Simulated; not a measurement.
Crystal: AlAs.

```
As Al
1.0
     0.00000    2.83040    2.83040
     2.83040    0.00000    2.83040
     2.83040    2.83040    0.00000
As Al
1 1
Direct
  0.75000 0.75000 0.75000
  0.00000 0.00000 0.00000
```

| Item | Value |
| --- | --- |
| Program | unnamed code |
| Task | relaxation of cell and atoms |
| Functional | PBE |
| Potentials or basis | built-in PAW |
| Cutoff | 420 eV (not typed: the program's choice for these potentials) |
| k mesh | 8 × 8 × 8 |
| Occupations | fermi-dirac, width 0.05 eV |
| Spin | no spin polarisation |

At the start: volume 22.67 Å³/atom.

Problem. Where does the relaxation end?

Solution. It ends after 4 steps and the volume is 23.49 Å³/atom (+3.6 %); space group F-43m (No. 216, to 0.05 Å).

The path:
```tsv
step	energy change (eV)	largest force (eV/Å)	volume (Å³)
1	0.0000	0.0000	45.35
2	-0.0123	0.0000	46.76
3	-0.0125	0.0000	46.97
4	-0.0129	0.0000	46.97
```

Final structure:
```
As Al
1.0
     0.00000    2.86381    2.86381
     2.86381    0.00000    2.86381
     2.86381    2.86381    0.00000
As Al
1 1
Direct
  0.75000 0.75000 0.75000
  0.00000 0.00000 0.00000
```

Caveat: the plane-wave basis is chosen anew once the cell has moved, so the energies of steps on either side of that aren't comparable.

The PBE cell relaxation behind this (2 atoms in its input) took 2.9 s on 2 threads of Intel Xeon Platinum 8375C (Ice Lake), with a peak memory of 0.4 GiB. Command: `dft run input.yaml --threads 2 --pin off --max-ram 5632MiB --backend cpu --events-out ev --progress --plain --runs-dir out`. The host was shared, and the program was a development build.
